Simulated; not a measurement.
Ta2Se:

```xyz
6
Lattice="3.3750 0.0000 0.0000 0.0000 3.3750 0.0000 0.0000 0.0000 9.8320" Properties=species:S:1:pos:R:3 pbc="T T T"
Ta    0.0000    1.6875    9.0690
Ta    1.6875    0.0000    0.7630
Ta    0.0000    1.6875    2.4059
Ta    1.6875    0.0000    7.4261
Se    0.0000    1.6875    6.2286
Se    1.6875    0.0000    3.6034
```

Base run:

* Program: an electronic-structure code
* Functional: r2SCAN
* Potentials or basis: built-in PAW
* Cutoff: 500 eV (not typed: the program's choice for these potentials)
* k mesh: 8 × 8 × 3
* Occupations: fermi-dirac, width 0.05 eV
* Spin: no spin polarisation
* Hubbard terms: Ta d U = 1 eV

Its results: band gap on the k mesh none (metal or under the smearing width); pressure 1.5 GPa; largest force 0.123 eV/Å.

Problem. After a change of settings the same cell gave: band gap on the k mesh none (metal or under the smearing width); pressure 4.6 GPa; largest force 0.601 eV/Å. Which change was it?
A. hubbard terms from Ta d U = 1 eV to Ta d U = 8 eV
B. hubbard terms from Ta d U = 1 eV to none; hubbard projectors from ortho-atomic (the default) to none
C. hubbard terms from Ta d U = 1 eV to Ta d U = 4 eV

Solution. C.

Caveats: spin-orbit coupling is left out, which moves the levels of the heavy elements; U without spin polarisation on a metal has little footing; the PAW data sets come from PBE, with cores solved anew for the run's functional, which leaves a small shift of forces and pressure.

Wall times with 6 atoms in the input: r2SCAN+U band structure (7 runs), 49 to 69 s each; r2SCAN band structure, 57 s. They ran on 2 threads of Arm Neoverse V1. Launch command: `dft run input.yaml --threads 2 --pin off --max-ram 5632MiB --backend cpu --events-out ev --progress --plain --runs-dir out`. This isn't a like-for-like benchmark. The hosts were shared with other jobs. The program was a development build.
